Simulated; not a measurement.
Starting structure of a cell relaxation (symmetry kept):

```yaml
crystal:
  lattice:
    - [1.50841, 0.87088, 6.23501]
    - [-1.50841, 0.87088, 6.23501]
    - [0.00000, -1.74176, 6.23501]
  atoms:
    - { symbol: Cr, position: [0.50000, 0.50000, 0.50000] }
    - { symbol: Ag, position: [0.00000, 0.00000, 0.00000] }
    - { symbol: O, position: [0.11379, 0.11379, 0.11379] }
    - { symbol: O, position: [0.88621, 0.88621, 0.88621] }
```

These are results of an electronic-structure code, DFT PBE, scalar-relativistic, plane waves, PAW, not measurements.

Settings: cutoff 420 eV, Γ-centred mesh 12×12×12 on the computed 4-atom cell, Gaussian smearing of 0.02 eV; collinear spin from starting moments 2.64 0 0 0 μB.

**Question.** What does it relax to?

**Answer.** The volume stays the same within 0.01 Å³/atom to 12.29 Å³/atom, and the energy changes by under 0.1 meV/atom. The cell ends with a moment of 3.00 μB (only this magnetic start was tried). Final structure:
```xyz
4
Lattice="1.5084 0.8709 6.2350 -1.5084 0.8709 6.2350 0.0000 -1.7418 6.2350" Properties=species:S:1:pos:R:3 pbc="T T T"
Cr    0.0000    0.0000    9.3525
Ag    0.0000    0.0000    0.0000
O     0.0000    0.0000    2.1284
O     0.0000    0.0000   16.5767
```

The cell holds one magnetic atom, so it can only be ferromagnetic; an antiferromagnetic order may lie lower.

Cost: a run of the PBE cell relaxation behind this (4 atoms in its input) needed 69 s on one thread of Intel Xeon Platinum 8259CL (Skylake/Cascade Lake), with a peak memory of 0.73 GiB. The command was `dft run input.yaml --threads 1 --pin off --max-ram 2560MiB --backend cpu --events-out ev --progress --plain --runs-dir out`. The host was shared, and the program was a development build.
